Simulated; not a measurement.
# CaGa15P16: the cost of one run

Method: DFT PBEsol, scalar-relativistic, plane waves, PAW.

4 further runs of the same task are left out: 4 set aside as unsound or not needed.

## 1. The starting structure

The cell holds 32 atoms (CaGa15P16): a = 9.420 Å, b = 9.420 Å, c = 9.420 Å, α = 109.47°, β = 109.47°, γ = 109.47°.

The coordinates of this cell stand in the input of its own run.

The host was relaxed before at PBEsol: a = 5.438 Å, b = 5.438 Å, c = 5.438 Å, α = 90.00°, β = 90.00°, γ = 90.00° (conventional cell), 20.106 Å³/atom.

Places, in fractions of the supercell: Ca in place of Ga at (0.250, 0.250, 0.500). The start keeps the symmetry of the ideal site.

Earlier runs gave the host's free energy in this supercell, -71744.884 eV, its gap, 1.45 eV, and ε0 = 12.62.

## 2. Charge 0, atoms relaxed

Input file input.yaml:

```yaml
crystal:
  lattice:
    - [5.4384489087, -5.4384489087, 5.4384489087]
    - [-5.4384489087, 5.4384489087, 5.4384489087]
    - [-5.4384489087, -5.4384489087, -5.4384489087]
  atoms:
    - { symbol: Ca, position: [0.25, 0.25, 0.5], spin: 0.2 }
    - { symbol: Ga, position: [0.5, 0.25, 0.25] }
    - { symbol: Ga, position: [0.75, 0.25, 0.0] }
    - { symbol: Ga, position: [0.0, 0.5, 0.5] }
    - { symbol: Ga, position: [0.25, 0.5, 0.25] }
    - { symbol: Ga, position: [0.0, 0.25, 0.75] }
    - { symbol: Ga, position: [0.75, 0.75, 0.5] }
    - { symbol: Ga, position: [0.5, 0.5, 0.0] }
    - { symbol: Ga, position: [0.75, 0.5, 0.75] }
    - { symbol: Ga, position: [0.0, 0.75, 0.25] }
    - { symbol: Ga, position: [0.5, 0.0, 0.5] }
    - { symbol: Ga, position: [0.25, 0.75, 0.0] }
    - { symbol: Ga, position: [0.75, 0.0, 0.25] }
    - { symbol: Ga, position: [0.5, 0.75, 0.75] }
    - { symbol: Ga, position: [0.0, 0.0, 0.0] }
    - { symbol: Ga, position: [0.25, 0.0, 0.75] }
    - { symbol: P, position: [0.25, 0.0, 0.5], spin: 0.2 }
    - { symbol: P, position: [0.5, 0.0, 0.25] }
    - { symbol: P, position: [0.75, 0.0, 0.0] }
    - { symbol: P, position: [0.0, 0.25, 0.5], spin: 0.2 }
    - { symbol: P, position: [0.25, 0.25, 0.25], spin: 0.2 }
    - { symbol: P, position: [0.0, 0.0, 0.75] }
    - { symbol: P, position: [0.75, 0.5, 0.5] }
    - { symbol: P, position: [0.5, 0.25, 0.0] }
    - { symbol: P, position: [0.75, 0.25, 0.75] }
    - { symbol: P, position: [0.0, 0.5, 0.25] }
    - { symbol: P, position: [0.5, 0.75, 0.5] }
    - { symbol: P, position: [0.25, 0.5, 0.0] }
    - { symbol: P, position: [0.75, 0.75, 0.25] }
    - { symbol: P, position: [0.5, 0.5, 0.75], spin: 0.2 }
    - { symbol: P, position: [0.0, 0.75, 0.0] }
    - { symbol: P, position: [0.25, 0.75, 0.75] }
  host:
    lattice:
      - [0.0, 2.7192244544, 2.7192244544]
      - [2.7192244544, 0.0, 2.7192244544]
      - [2.7192244544, 2.7192244544, 0.0]
    atoms:
      - { symbol: Ga, position: [0.0, 0.0, 0.0] }
      - { symbol: P, position: [0.25, 0.25, 0.25] }
basis:
  ecutwfc: 420
  xc_grid: 2
kpoints:
  mp_grid: { grid: [2, 2, 2], shift: [0.5, 0.5, 0.5] }
hamiltonian:
  xc: pbesol
scf:
  occupations: { method: gaussian, width: 0.02 }
  lower_state_search: "off"
output:
  forces: true
  stress: false
  eigenvalues: true
  populations: true
  charged_corrections:
    defect_position: [0.25, 0.25, 0.5]
    epsilon: [[12.621, 0.0, 0.0], [0.0, 12.621, 0.0], [0.0, 0.0, 12.621]]
  write_density: true
  write_potential: true
  elf: true
  volumetric_format: npy
magnetization:
  spin_polarized: true
relax:
  adjacent_minimum: "off"
  f_tol: 0.03
  max_steps: 40
```

The run is started by

```console
$ dft run input.yaml --threads 8 --pin off --max-ram 16384MiB --backend cpu --events-out ev --progress --plain --runs-dir out
```

What time and memory should one allow on 8 threads of Arm Neoverse V2, shared host?

About 52 s, with a peak of 2.4 GiB.
